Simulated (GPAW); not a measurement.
# ZrIr3 (Pm-3m) in GPAW: convergence with convergence criteria

Aim: find how far convergence criteria must go before the results for ZrIr3 settle, at PBE. This setting moves, with any that are tied to it; all else stays.

Program: GPAW 26.7.0. These are calculated values, not measurements. Logs are shortened: lines on timing, memory, paths and dates and some standing lists are left out, and cuts for length are marked. The log counts tension as positive stress, the text compression.

## (1) The structure

It takes space group Pm-3m (No. 221, cubic). The conventional cell has a = 3.940 Å, b = 3.940 Å, c = 3.940 Å, α = 90.00°, β = 90.00°, γ = 90.00°. Ir (site symmetry 4/mmm) has 8 Ir at 2.79 Å and 4 Zr at 2.79 Å as nearest neighbours. Around Zr (site symmetry m-3m) lie 12 Ir at 2.79 Å.

## (2) With convergence criteria density=0.001 energy=0.01 eigenstates=0.0001

run.py

```python
from ase.dft.bandgap import bandgap
from ase.io import read, write
from ase.units import GPa
from gpaw import GPAW, PW

atoms = read('POSCAR')

calc = GPAW(mode=PW(600),
            xc='PBE',
            kpts={'size': (5, 5, 5), 'gamma': True},
            occupations={'name': 'fermi-dirac', 'width': 0.05},
            nbands=50,
            convergence={'density': 0.001, 'energy': 0.01, 'eigenstates': 0.0001},
            maxiter=100,
            txt='gpaw.txt')
atoms.calc = calc
energy = atoms.get_potential_energy()
forces = atoms.get_forces()
stress = atoms.get_stress()
calc.write('gs.gpw')
write('result.traj', atoms)
print(f'Energy: {energy:.6f} eV')
print('Forces (eV/A):')
print(forces.round(4))
print('Stress (GPa):', (stress / GPa).round(3))
print('Fermi level:', round(calc.get_fermi_level(), 4), 'eV')
print(f'Gap: {bandgap(calc)[0]:.4f} eV, direct: {bandgap(calc, direct=True)[0]:.4f} eV')
```

POSCAR

```
ZrIr3
1.0
    3.9400000000      0.0000000000      0.0000000000
    0.0000000000      3.9400000000      0.0000000000
    0.0000000000      0.0000000000      3.9400000000
Ir Zr
3 1
Direct
    0.5000000000      0.5000000000      0.0000000000
    0.5000000000      0.0000000000      0.5000000000
    0.0000000000      0.5000000000      0.5000000000
    0.0000000000      0.0000000000      0.0000000000
```

Potentials or basis: GPAW PAW data sets (gpaw-data 1.2.1), pw.

Launch:

```
$ OMP_NUM_THREADS=1 python run.py
```

gpaw.txt:

```text
__  _  _
 | _ |_)|_||  |
 |__||  | ||/\| - 26.7.0

Input parameters:
  mode=PW(ecut=600.0),
  convergence={'density': 0.001, 'energy': 0.01, 'eigenstates': 0.0001},
  kpts=MonkhorstPack(size=(5, 5, 5), gamma=True),
  maxiter=100,
  nbands=50,
  occupations=Occupations(name='fermi-dirac', width=0.05),
  xc=XC(name='PBE')

Diagonalizing LCAO Hamiltonian
Converting LCAO to pw mode
   .---------.
  /|         |
 * |         |
 |Ir         |
 | |         |
 | .--Ir-----.
 |/    Ir   /
 Zr--------*

Atoms  # Å, Bohr magnetons
|   | symbol |        x |        y |        z |    initial magnetic moments |
|---|--------|----------|----------|----------|-----------------------------|
| 0 |     Ir | 1.970000 | 1.970000 | 0.000000 | ( 0.0000,  0.0000,  0.0000) |
| 1 |     Ir | 1.970000 | 0.000000 | 1.970000 | ( 0.0000,  0.0000,  0.0000) |
| 2 |     Ir | 0.000000 | 1.970000 | 1.970000 | ( 0.0000,  0.0000,  0.0000) |
| 3 |     Zr | 0.000000 | 0.000000 | 0.000000 | ( 0.0000,  0.0000,  0.0000) |

Unit cell  # Å
| periodic |        x |        y |        z |  lengths |    angles |
|----------|----------|----------|----------|----------|-----------|
|      yes | 3.940000 | 0.000000 | 0.000000 | 3.940000 | 90.000000 |
|      yes | 0.000000 | 3.940000 | 0.000000 | 3.940000 | 90.000000 |
|      yes | 0.000000 | 0.000000 | 3.940000 | 3.940000 | 90.000000 |

Number of symmetries: 48
Symmetry operations  # r_c * U_cc + t_c -> r_c
|    | kind |            matrix            |
|----|------|------------------------------|
|  0 |  E   |  1, 0, 0,  0, 1, 0,  0, 0, 1 |
|  1 |  σ   |  1, 0, 0,  0, 1, 0,  0, 0,-1 |
|  2 |  σ   |  1, 0, 0,  0, 0, 1,  0, 1, 0 |
|  3 |  C4  |  1, 0, 0,  0, 0, 1,  0,-1, 0 |
|  4 |  C4  |  1, 0, 0,  0, 0,-1,  0, 1, 0 |
|  5 |  σ   |  1, 0, 0,  0, 0,-1,  0,-1, 0 |
|  6 |  σ   |  1, 0, 0,  0,-1, 0,  0, 0, 1 |
|  7 |  C2  |  1, 0, 0,  0,-1, 0,  0, 0,-1 |
|  8 |  σ   |  0, 1, 0,  1, 0, 0,  0, 0, 1 |
|  9 |  C2  |  0, 1, 0,  1, 0, 0,  0, 0,-1 |
| 10 |  C3  |  0, 1, 0,  0, 0, 1,  1, 0, 0 |
| 11 |  S6  |  0, 1, 0,  0, 0, 1, -1, 0, 0 |
| 12 |  S6  |  0, 1, 0,  0, 0,-1,  1, 0, 0 |
| 13 |  C3  |  0, 1, 0,  0, 0,-1, -1, 0, 0 |
| 14 |  C4  |  0, 1, 0, -1, 0, 0,  0, 0, 1 |
| 15 |  S4  |  0, 1, 0, -1, 0, 0,  0, 0,-1 |
| 16 |  C3  |  0, 0, 1,  1, 0, 0,  0, 1, 0 |
| 17 |  S6  |  0, 0, 1,  1, 0, 0,  0,-1, 0 |
| 18 |  σ   |  0, 0, 1,  0, 1, 0,  1, 0, 0 |
| 19 |  C4  |  0, 0, 1,  0, 1, 0, -1, 0, 0 |
| 20 |  C2  |  0, 0, 1,  0,-1, 0,  1, 0, 0 |
| 21 |  S4  |  0, 0, 1,  0,-1, 0, -1, 0, 0 |
| 22 |  S6  |  0, 0, 1, -1, 0, 0,  0, 1, 0 |
| 23 |  C3  |  0, 0, 1, -1, 0, 0,  0,-1, 0 |
| 24 |  S6  |  0, 0,-1,  1, 0, 0,  0, 1, 0 |
| 25 |  C3  |  0, 0,-1,  1, 0, 0,  0,-1, 0 |
| 26 |  C4  |  0, 0,-1,  0, 1, 0,  1, 0, 0 |
| 27 |  σ   |  0, 0,-1,  0, 1, 0, -1, 0, 0 |
| 28 |  S4  |  0, 0,-1,  0,-1, 0,  1, 0, 0 |
| 29 |  C2  |  0, 0,-1,  0,-1, 0, -1, 0, 0 |
| 30 |  C3  |  0, 0,-1, -1, 0, 0,  0, 1, 0 |
| 31 |  S6  |  0, 0,-1, -1, 0, 0,  0,-1, 0 |
| 32 |  C4  |  0,-1, 0,  1, 0, 0,  0, 0, 1 |
| 33 |  S4  |  0,-1, 0,  1, 0, 0,  0, 0,-1 |
| 34 |  S6  |  0,-1, 0,  0, 0, 1,  1, 0, 0 |
| 35 |  C3  |  0,-1, 0,  0, 0, 1, -1, 0, 0 |
| 36 |  C3  |  0,-1, 0,  0, 0,-1,  1, 0, 0 |
| 37 |  S6  |  0,-1, 0,  0, 0,-1, -1, 0, 0 |
| 38 |  σ   |  0,-1, 0, -1, 0, 0,  0, 0, 1 |
| 39 |  C2  |  0,-1, 0, -1, 0, 0,  0, 0,-1 |
| 40 |  σ   | -1, 0, 0,  0, 1, 0,  0, 0, 1 |
| 41 |  C2  | -1, 0, 0,  0, 1, 0,  0, 0,-1 |
| 42 |  C2  | -1, 0, 0,  0, 0, 1,  0, 1, 0 |
| 43 |  S4  | -1, 0, 0,  0, 0, 1,  0,-1, 0 |
| 44 |  S4  | -1, 0, 0,  0, 0,-1,  0, 1, 0 |
| 45 |  C2  | -1, 0, 0,  0, 0,-1,  0,-1, 0 |
| 46 |  C2  | -1, 0, 0,  0,-1, 0,  0, 0, 1 |
| 47 |  i   | -1, 0, 0,  0,-1, 0,  0, 0,-1 |

BZ-sampling:
  Number of BZ points: 125
  Number of IBZ points: 10

  Monkhorst-Pack size: [5, 5, 5]
  Monkhorst-Pack shift: [0, 0, 0]

K-points  # in reciprocal-cell coordinates
|   |                                coordinates |     weight |
|---|--------------------------------------------|------------|
| 0 | (  0.00000000,   0.00000000,   0.00000000) | 0.00800000 |
| 1 | (  0.20000000,   0.00000000,   0.00000000) | 0.04800000 |
| 2 | (  0.20000000,   0.20000000,   0.00000000) | 0.09600000 |
| 3 | (  0.20000000,   0.20000000,   0.20000000) | 0.06400000 |
| 4 | (  0.40000000,   0.00000000,   0.00000000) | 0.04800000 |
| 5 | (  0.40000000,   0.20000000,   0.00000000) | 0.19200000 |
| 6 | (  0.40000000,   0.20000000,   0.20000000) | 0.19200000 |
| 7 | (  0.40000000,   0.40000000,   0.00000000) | 0.09600000 |
| 8 | (  0.40000000,   0.40000000,   0.20000000) | 0.19200000 |
| 9 | (  0.40000000,   0.40000000,   0.40000000) | 0.06400000 |

Plane wave coefficients: 2052
Cutoff: 600.0 eV

Spin-components: 1 (collinear spins)
Bands:           50
Projectors:      24
Spin-degeneracy: 2
Datatype:        complex128

Parallelization:
  kpt:    1
  domain: 1
  band:   1

Density:
  Valence electrons: 57.0
  Components: 1
  Grid points: [24 24 24]
  Charge: 0.0  # |e|

Potential:
  Grid points: [24 24 24]

species:
  Ir:
    name:    Iridium
    Z:       77.0
    valence: 15
    core:    62
    charge:  0.0  # [|e|]
    compensation charges:
      type: gauss
      rc: 0.40  # [Å]
      lmax: 2
    cutoffs:
      filter: 2.40  # [Å]
      core: 2.36  # [Å]
    projectors
    | kind |    occ | energy [eV] | rcut [Å] |
    |------|--------|-------------|----------|
    |   6s |  2.000 |      -6.307 |    1.296 |
    |   5p |  6.000 |     -54.741 |    1.328 |
    |   6p |  0.000 |      -1.224 |    1.328 |
    |   5d |  7.000 |      -7.169 |    1.286 |
    |    s |        |      20.905 |    1.296 |
    |    d |        |      20.043 |    1.286 |

    Using partial waves for Ir as LCAO basis

  Zr:
    name:    Zirconium
    Z:       40.0
    valence: 12
    core:    28
    charge:  0.0  # [|e|]
    compensation charges:
      type: gauss
      rc: 0.40  # [Å]
      lmax: 2
    cutoffs:
      filter: 2.39  # [Å]
      core: 1.59  # [Å]
    projectors
    | kind |    occ | energy [eV] | rcut [Å] |
    |------|--------|-------------|----------|
    |   4s |  2.000 |     -54.478 |    1.323 |
    |   5s |  2.000 |      -4.438 |    1.323 |
    |   4p |  6.000 |     -32.467 |    1.334 |
    |   5p |  0.000 |      -1.470 |    1.334 |
    |   4d |  2.000 |      -3.600 |    1.244 |
    |    d |        |      23.611 |    1.244 |

    Using partial waves for Zr as LCAO basis

Reference energy: -1551348.119242  # eV

eigensolver:
  PPCG
  Converge bands: occupied
  niter=2

density mixing:
  MSR1-Mixer
  Pratt-step length: 0.05
  Maximum mixing coefficient: 0.75
  Old densities: 10
  SVD Regularization: 0.005
  Good broyden scale: 1.0
  Trust region scale: 1.0
  Backstep threshold: 4.0
  History deletion threshold: 6.0
  Fourier metric: weight=20.0, sigma=0.015

occupation numbers:
  Fermi-Dirac:
    width: 0.0500  # eV

poisson solver:
  ecut: 4800.0  # eV

xc functional:
  name: PBE with 2 nearest neighbor stencil

convergence criteria:
- Maximum integral of absolute [dens]ity change: 0.001 electrons / valence electron
- Maximum [total energy] change in last 3 cyles: 0.01 eV / valence electron
- Maximum integral of absolute [eigenst]ate change: 0.0001 eV^2 / valence electron
maximum number of iterations: 100

SCF iterations
|iter     | |      energy | eigst |  dens |
|---------|-|-------------|-------|-------|
|iter:   1| |  -38.807456 | +0.38 |       |
|iter:   2| |  -38.822321 | -1.70 | -1.39 |
|iter:   3| |  -39.130345c| -1.34 | -1.40 |
|iter:   4| |  -38.521052 | -1.88 | -1.40 |
|iter:   5| |  -38.543875 | -2.80 | -2.06 |
|iter:   6| |  -38.549171c| -3.20 | -2.25 |
|iter:   7| |  -38.551152c| -3.87 | -2.90 |
|iter:   8| |  -38.551169c| -4.58c| -3.72c|

Converged in 8 steps
Energy contributions relative to reference atoms: (reference = -1551348.119242)

Energy contributions:
  Kinetic:          23.336075
  Coulomb:         -22.625824
  Zero:             -0.287996
  External:          0.000000
  Xc:              -38.965012
  Entropy:          -0.016825
  Spinorbit:         0.000000
  ----------------------------
  Free energy:     -38.559582
  Extrapolated:    -38.551169

dipole moment: (-28.665240, -28.665240, -28.665240)  # |e|*Ang

Fermi level: 13.341
Eigenvalues  # (at kpt = [0.000, 0.000, 0.000])
| band index |      eig [eV] | occ [0-2] |
|------------|---------------|-----------|
|          0 |       -35.712 |     2.000 |
|        ... |               |           |
|         17 |         7.676 |     2.000 |
|         18 |         7.676 |     2.000 |
|         19 |         7.676 |     2.000 |
|         20 |        11.073 |     2.000 |
|         21 |        11.073 |     2.000 |
|         22 |        11.073 |     2.000 |
[... 8 lines left out ...]
|         31 |        16.396 |     0.000 |
|         32 |        17.703 |     0.000 |
|        ... |               |           |
|         49 |        32.687 |     0.000 |

No gap
No difference between direct/indirect transitions

Forces  # eV/Ang
|        x |        y |        z |
|----------|----------|----------|
| -0.00000 | -0.00000 | -0.00000 |  # Ir   0
|  0.00000 | -0.00000 | -0.00000 |  # Ir   1
| -0.00000 | -0.00000 |  0.00000 |  # Ir   2
| -0.00000 | -0.00000 | -0.00000 |  # Zr   3

Stress tensor  # eV/Ang^3
|         x |         y |         z |
|-----------|-----------|-----------|
| -0.040787 |  0.000000 |  0.000000 |
|  0.000000 | -0.040787 |  0.000000 |
|  0.000000 |  0.000000 | -0.040787 |

# Writing to gs.gpw (mode='')
```

stdout:

```text
Energy: -38.551169 eV
Forces (eV/A):
[[-0. -0. -0.]
 [ 0. -0. -0.]
 [-0. -0.  0.]
 [-0. -0. -0.]]
Stress (GPa): [-6.535 -6.535 -6.535  0.     0.     0.   ]
Fermi level: 13.3408 eV
Gap: 0.0000 eV, direct: 0.0000 eV
```

Wall time 17 s (1 thread of Arm Neoverse V2, shared host); peak memory 0.19 GiB.

Results:

| Property | Result |
| --- | --- |
| Free energy | -38.5596 eV |
| Pressure | 6.5 GPa |
| Band gap on the k mesh | none (metal or under the smearing width) |

## (3) With convergence criteria default

Changes to run.py since step 2:

```diff
@@ -12,3 +12,2 @@
             nbands=50,
-            convergence={'density': 0.001, 'energy': 0.01, 'eigenstates': 0.0001},
             maxiter=100,
```

POSCAR is that of step 2.

Potentials or basis: GPAW PAW data sets (gpaw-data 1.2.1), pw.

Launch:

```
$ OMP_NUM_THREADS=1 python run.py
```

It took 22 s on 1 thread of Arm Neoverse V2, shared host; peak memory 0.19 GiB.

The run converged. Its results:

```
Free energy            : -38.5596 eV
Pressure               : 6.6 GPa
Band gap on the k mesh : none (metal or under the smearing width)
```

## (4) With convergence criteria density=1e-05 energy=1e-05

Changes to run.py since step 3:

```diff
@@ -12,2 +12,3 @@
             nbands=50,
+            convergence={'density': 1e-05, 'energy': 1e-05},
             maxiter=100,
```

POSCAR is that of step 3.

Launch:

```
$ OMP_NUM_THREADS=1 python run.py
```

Wall time 22 s (1 thread of Arm Neoverse V2, shared host); peak memory 0.19 GiB.

It converged, with:

| Item | Value |
| --- | --- |
| Free energy | -38.5596 eV |
| Pressure | 6.6 GPa |
| Band gap on the k mesh | none (metal or under the smearing width) |

## (5) With convergence criteria density=1e-05 forces=0.0001

Changes to run.py since step 4:

```diff
@@ -12,3 +12,3 @@
             nbands=50,
-            convergence={'density': 1e-05, 'energy': 1e-05},
+            convergence={'density': 1e-05, 'forces': 0.0001},
             maxiter=100,
```

POSCAR is that of step 4.

Launch:

```
$ OMP_NUM_THREADS=1 python run.py
```

It took 23 s on 1 thread of Arm Neoverse V2, shared host; peak memory 0.19 GiB.

The run converged. Its results:

- Free energy: -38.5596 eV
- Pressure: 6.6 GPa
- Band gap on the k mesh: none (metal or under the smearing width)

## (6) With convergence criteria density=1e-06 energy=1e-06 eigenstates=1e-10

Changes to run.py since step 5:

```diff
@@ -12,3 +12,3 @@
             nbands=50,
-            convergence={'density': 1e-05, 'forces': 0.0001},
+            convergence={'density': 1e-06, 'energy': 1e-06, 'eigenstates': 1e-10},
             maxiter=100,
```

POSCAR is that of step 5.

Potentials or basis: GPAW PAW data sets (gpaw-data 1.2.1), pw.

Launch:

```
$ OMP_NUM_THREADS=1 python run.py
```

Run time: 27 s. Hardware: 1 thread of Arm Neoverse V2, shared host; peak memory 0.19 GiB.

The run converged. Its results:

* Free energy: -38.5596 eV
* Pressure: 6.6 GPa
* Band gap on the k mesh: none (metal or under the smearing width)

## (7) The series at a glance

```csv
convergence criteria,"energy less the tightest run, at zero smearing (meV/atom)",pressure (GPa),SCF cycles,CPU time (s),peak memory (GiB)
density=0.001 energy=0.01 eigenstates=0.0001,0.00,6.53,8,17,0.19
default,0.00,6.60,11,22,0.19
density=1e-05 energy=1e-05,0.00,6.60,11,22,0.19
density=1e-05 forces=0.0001,0.00,6.60,12,23,0.19
density=1e-06 energy=1e-06 eigenstates=1e-10,0.00,6.60,13,27,0.19
```

Against the tightest run, the energy stays within 1 meV/atom from density=0.001 energy=0.01 eigenstates=0.0001 on; the pressure stays within 0.1 GPa from density=0.001 energy=0.01 eigenstates=0.0001 on. The tightest run that finished is the yardstick and may itself not be fully converged.
